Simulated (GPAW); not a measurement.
A run of GPAW 26.7.0 is set up as follows.

Contents of run.py:

```python
from ase.eos import EquationOfState
from ase.io import Trajectory, read
from ase.units import GPa
from gpaw import GPAW, PW

atoms = read('POSCAR')

traj = Trajectory('eos.traj', 'w')
volumes, energies = [], []
for x in [0.94, 0.96, 0.98, 1.0, 1.02, 1.04, 1.06]:
    a = atoms.copy()
    a.set_cell(atoms.cell * x**(1 / 3), scale_atoms=True)
    calc = GPAW(mode=PW(600),
                xc={'name': 'optPBE-vdW', 'backend': 'libvdwxc'},
                kpts={'size': (2, 5, 4), 'gamma': True},
                occupations={'name': 'fermi-dirac', 'width': 0.05},
                nbands=37,
                convergence={'density': 1e-05, 'energy': 1e-05},
                maxiter=150,
                txt=f'eos-{x:.2f}.txt')
    a.calc = calc
    energies.append(a.get_potential_energy(force_consistent=True))
    volumes.append(a.get_volume())
    calc.write(f'eos-{x:.2f}.gpw')
    traj.write(a)
    print(f'{x:.2f} {volumes[-1]:10.4f} A^3 {energies[-1]:14.6f} eV', flush=True)

v0, e0, B = EquationOfState(volumes, energies, eos='birchmurnaghan').fit()
print(f'V0 = {v0:.4f} A^3, E0 = {e0:.6f} eV, B0 = {B / GPa:.2f} GPa')
```

File POSCAR:

```
GeS
1.0
   10.4810000000      0.0000000000      0.0000000000
    0.0000000000      3.6460000000      0.0000000000
    0.0000000000      0.0000000000      4.2990000000
Ge S
4 4
Direct
    0.8779000000      0.7500000000      0.8723000000
    0.6221000000      0.2500000000      0.3723000000
    0.3779000000      0.7500000000      0.6277000000
    0.1221000000      0.2500000000      0.1277000000
    0.1505000000      0.7500000000      0.4977000000
    0.3495000000      0.2500000000      0.9977000000
    0.6505000000      0.7500000000      0.0023000000
    0.8495000000      0.2500000000      0.5023000000
```

Potentials or basis: GPAW PAW data sets (gpaw-data 1.2.1), pw.

Run with:

```bash
$ OMP_NUM_THREADS=1 python run.py
```

Estimate the equilibrium volume.

21.88 Å³/atom (rough: see the caveat).

What does it give for the bulk modulus at fixed shape and positions?

58 GPa (rough).

Energy against volume, from the lowest point:
| volume (Å³/atom) | energy (meV/atom) |
| --- | --- |
| 19.303 | 67.58 |
| 19.714 | 46.10 |
| 20.124 | 29.20 |
| 20.535 | 16.51 |
| 20.946 | 7.66 |
| 21.357 | 2.27 |
| 21.767 | 0.00 |

Caveat: the k mesh is coarse (spacing up to 0.37 Å⁻¹), so the values aren't converged; the minimum lies near or beyond the end of the volumes run; the cell was scaled at fixed shape and fractional positions, which overstates the stiffness of a crystal with free parameters, most of all of layers and chains; the PAW data sets were made with another functional, which shifts forces and pressure a little.

The optPBE-vdW equation of state behind this (8 atoms in its input) took 6.2 min (wall time) on one thread of Intel Xeon Platinum 8581C (Emerald Rapids). The host was shared with other jobs, which can slow a run.
